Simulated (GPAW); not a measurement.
Wanted: an ASE script for a GPAW 26.7.0 run.

- Task: relaxation of cell and atoms
- Functional: PBEsol
- Potentials or basis: PAW data sets generated in the run's folder for this functional
- Cutoff: 800 eV
- Basis: pw
- k mesh: 6 × 6 × 3
- Occupations: fermi-dirac, width 0.05 eV
- Spin: no spin polarisation
- Target pressure: 30 GPa
- Maxiter: 150
- Optimizer: BFGS
- Fmax: 0.02 eV/Å
- Max steps: 60
- Target pressure: 30 GPa
- Convergence: density=1e-05 forces=0.0001

The system is InGaN2.

```xyz
4
Lattice="3.3993 0.0000 0.0000 -1.6996 2.9439 0.0000 0.0000 0.0000 5.5516" Properties=species:S:1:pos:R:3 pbc="T T T"
In    0.0000    0.0000    5.5427
Ga    1.6996    0.9813    2.7500
N     0.0000    0.0000    3.3433
N     1.6996    0.9813    0.8084
```

The cell comes from a database or a generator and needn't be the stable form of this composition.

The input as run:

run.py

```python
from ase import Atoms
from ase.filters import FrechetCellFilter
from ase.io import write
from ase.optimize import BFGS
from ase.units import GPa
from gpaw import GPAW, PW, setup_paths

setup_paths.insert(0, '.')

atoms = Atoms(['In', 'Ga', 'N', 'N'],
              cell=[[3.3992882054, 0.0, 0.0],
                    [-1.6996441027, 2.9438699407, 0.0],
                    [0.0, 0.0, 5.551613]],
              scaled_positions=[[0.0, 0.0, 0.998402],
                                [0.6666666667, 0.3333333333, 0.495356],
                                [0.0, 0.0, 0.602224],
                                [0.6666666667, 0.3333333333, 0.145617]],
              pbc=True)

calc = GPAW(mode=PW(800),
            xc='PBEsol',
            kpts={'size': (6, 6, 3), 'gamma': True},
            occupations={'name': 'fermi-dirac', 'width': 0.05},
            nbands=25,
            convergence={'density': 1e-05, 'forces': 0.0001},
            maxiter=150,
            txt='gpaw.txt')
atoms.calc = calc
opt = BFGS(FrechetCellFilter(atoms, scalar_pressure=30 * GPa), trajectory='relax.traj', logfile='-')
done = opt.run(fmax=0.02, steps=60)
calc.write('gs.gpw')
write('result.traj', atoms)
print('Converged:', done)
print('Cell:', atoms.cell.cellpar().round(4))
print('Volume:', round(atoms.get_volume(), 4))
print(atoms.get_scaled_positions().round(5))
```

Potentials or basis: PAW data sets generated in the run's folder for this functional, pw.

Run with:

```sh
$ gpaw-setup -f PBEsol Ga In N
$ OMP_NUM_THREADS=1 python run.py
```

Results of the run:

```json
{"Relaxed volume": "11.81 Å³/atom", "Relaxed cell": "a = 3.208 Å, b = 3.208 Å, c = 5.302 Å, α = 90.00°, β = 90.00°, γ = 120.00°", "Space group after relaxing (to 0.05 Å)": "P3m1 (No. 156)", "Energy change on relaxing (the enthalpy is what falls)": "+141.4 meV/atom", "Ionic steps": "12", "Pressure after relaxing": "30.0 GPa", "Largest force after relaxing": "0.013 eV/Å", "Band gap on the k mesh": "0.73 eV, direct"}
```

Caveat: the data sets keep Ga 3d, Li 1s and Be 1s frozen, and some such compounds lay over 1.5 % in volume off other programs; the real-space grid changes only in steps as the cell moves; spin-orbit coupling is left out, which moves the levels of the heavy elements.

Run time: 3.7 min on 1 thread of Intel(R) Xeon(R) Platinum 8488C (Sapphire Rapids) (shared host), peak memory 0.33 GiB.
